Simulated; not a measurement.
SnS2: distorted cells

All numbers below come from DFT PBE, scalar-relativistic, plane waves, PAW.

Settings: cutoff 420 eV, Γ-centred mesh 9×9×6 on the computed 3-atom cell, Gaussian smearing of 0.02 eV; no spin polarisation.

Reference cell:

```xyz
3
Lattice="3.5983 0.0000 0.0000 -1.7992 3.1162 0.0000 0.0000 0.0000 5.4940" Properties=species:S:1:pos:R:3 pbc="T T T"
Sn    0.0000    0.0000    0.0000
S     1.7992    1.0387    1.4499
S     0.0000    2.0775    4.0441
```

Each variant moves atoms of this cell by the vectors given, if any (Å), and then applies a symmetric strain (tensor components, Cartesian axes). The reference cell isn't relaxed at this level. Energies are per atom at zero smearing, counted from the lowest variant. Pressure is positive in compression.

1. strain (xx yy zz yz xz xy, %) 3.39 3.39 -2.61 0.00 0.00 0.00; moves: Sn1 (0.000, 0.000, -0.053); S2 (0.000, 0.000, 0.084); S3 (0.000, 0.000, -0.031)
2. strain (xx yy zz yz xz xy, %) 1.18 1.02 2.60 -0.20 0.61 -0.03; moves: Sn1 (0.027, -0.186, 0.021); S2 (-0.007, 0.011, -0.016); S3 (-0.020, 0.176, -0.005)
3. no strain; moves: S2 (0.086, -0.183, -0.098)
4. strain (xx yy zz yz xz xy, %) 3.75 3.75 -2.25 0.00 0.00 0.00; moves: Sn1 (0.000, 0.000, 0.017); S2 (0.000, 0.000, -0.192); S3 (0.000, 0.000, 0.175)
5. strain (xx yy zz yz xz xy, %) 0.85 0.85 6.85 0.00 0.00 0.00; moves: S2 (0.000, 0.000, 0.306); S3 (0.000, 0.000, -0.306)
6. no strain; moves: S3 (0.118, 0.355, -0.030)

```tsv
result	ΔE (meV/atom)	P (GPa)	largest force (eV/Å)	gap on mesh (eV)
A	89.7	13.07	2.42	1.02
B	0.0	2.64	1.17	0.69
C	350.3	-5.38	2.10	0
D	53.8	6.98	1.62	0.99
E	106.8	10.83	1.85	0.70
F	133.1	12.86	2.50	1.06
```

Question: Which variant gave which result?

Answer: A is 3, B is 1, C is 5, D is 2, E is 6, F is 4.

An odd mesh misses points on the zone edge, so a gap read on it can be too wide. The smearing is narrow for a metal on this mesh.

Timing: 6 timed runs behind this (PBE single point; inputs of 3 atoms) needed 5.4 to 61 s of wall time each (median 29 s), on one thread (processor not recorded). Launch command: `dft run input.yaml --threads 1 --pin off --max-ram 1331MiB --backend cpu --events-out ev --progress --plain --runs-dir out`. The program was a development build.
